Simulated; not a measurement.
# Cu3Pt under changes of volume

One of the cells (12.766 Å³/atom); the others are scaled copies at fixed shape and fractional positions:

```xyz
4
Lattice="3.7100 0.0000 0.0000 0.0000 3.7100 0.0000 0.0000 0.0000 3.7100" Properties=species:S:1:pos:R:3 pbc="T T T"
Pt    0.0000    0.0000    0.0000
Cu    1.8550    1.8550    0.0000
Cu    1.8550    0.0000    1.8550
Cu    0.0000    1.8550    1.8550
```

* Program: an electronic-structure code
* Functional: PBEsol
* Potentials or basis: all-electron LAPW, scalar-relativistic
* Cutoff: 292 eV (chosen from the basis error)
* Basis error allowed: 0.001 eV/atom
* k mesh: 7 × 7 × 7
* Occupations: fermi-dirac, width 0.05 eV
* Spin: no spin polarisation

| volume (Å³/atom) | energy over the lowest point (meV/atom) | pressure (GPa) |
| --- | --- | --- |
| 12.000 | 5.85 | 6.0 |
| 12.256 | 0.00 | 1.4 |
| 12.511 | 0.96 | -2.6 |
| 12.766 | 7.94 | -6.1 |
| 13.022 | 20.20 | -9.2 |
| 13.277 | ? | ? |
| 13.532 | 58.12 | -14.4 |

Q: What does the run at 13.277 Å³/atom give?

A: Energy over the lowest point 37.12 meV/atom; pressure -12.0 GPa.

Worked out: A Birch-Murnaghan fit of order 3 (a polynomial in V^(-2/3)) to the other rows has its minimum at 12.34 Å³/atom with B0 = V·E''(V) = 197 GPa and B' = 5.1. It gives 37.11 meV/atom at 13.277 Å³/atom, against the run's 37.12, and -dE/dV = -12.0 GPa, against -12.0.

Energies are extrapolated to zero smearing.

Cost: 7 timed runs behind this (PBEsol single point; inputs of 4 atoms) took 14 to 15 s of wall time each (median 14 s), on 2 threads of Arm Neoverse V2. Launch command: `dft run input.yaml --threads 2 --pin off --max-ram 8192MiB --backend cpu --events-out ev --progress --plain --runs-dir out`. The hosts were shared, so the times are rough. The program was a development build.
